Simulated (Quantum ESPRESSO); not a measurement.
Runs of Quantum ESPRESSO 7.5 on AlAs. It takes space group F-43m (No. 216, cubic). Conventional cell: a = 5.661 Å, b = 5.661 Å, c = 5.661 Å, α = 90.00°, β = 90.00°, γ = 90.00°. As (site symmetry -43m) has 4 Al at 2.45 Å as nearest neighbours. Al (site symmetry -43m) is surrounded by 4 As at 2.45 Å. 

| level | k mesh | SCF threshold | symmetry | form of the LDA correlation | gap on the mesh (eV) | pressure (GPa) |
| --- | --- | --- | --- | --- | --- | --- |
| AM05 | 8 × 8 × 8 | 4e-10 Ry | - | - | 1.32 | 1.8 |
| RPBE | 8 × 8 × 8 | 4e-10 Ry | - | - | 1.53 | 4.1 |
| rSCAN | 6 × 6 × 6 | 1e-08 Ry | off | - | 1.68 | 1.9 |
| PBEsol | 8 × 8 × 8 | 4e-10 Ry | - | - | 1.26 | 1.5 |
| revTPSS | 6 × 6 × 6 | 1e-08 Ry | off | - | 1.37 | 2.6 |
| SCAN | 6 × 6 × 6 | 1e-08 Ry | off | - | 1.68 | (c) |
| PBE | 8 × 8 × 8 | 4e-10 Ry | - | - | (b) | 2.6 |
| revPBE | 8 × 8 × 8 | 4e-10 Ry | - | - | 1.50 | (a) |
| r2SCAN | 6 × 6 × 6 | 1e-08 Ry | off | - | 1.69 | 2.0 |
| LDA | 8 × 8 × 8 | 4e-10 Ry | - | PZ81 | 1.24 | 0.1 |

Alike in all rows: task band structure; potentials or basis SG15 PBE 1.2; no spin polarisation; cell as given; cutoff (eV) 1020; smearing fermi-dirac 0.05 eV.

Question: Estimate the missing entries.

Answer: (a) 3.8; (b) 1.43; (c) 1.7.

Caveats: the potentials were made for another functional, which shifts forces and pressure (some runs).

A k mesh can miss the band edges, and the runs leave out spin-orbit coupling on As.

Cost: 10 timed runs behind this (inputs of 2 atoms) needed 55 s to 7 min of wall time each (median 58 s), on one thread of Intel Xeon Platinum 8223CL (Skylake/Cascade Lake). For example: PBEsol band structure, 55 s; PBE band structure, 57 s; RPBE band structure, 57 s; revPBE band structure, 59 s; r2SCAN band structure, 6.7 min; SCAN band structure, 7 min. Each time covers all that its run computed. The hosts were shared, so the times are rough.
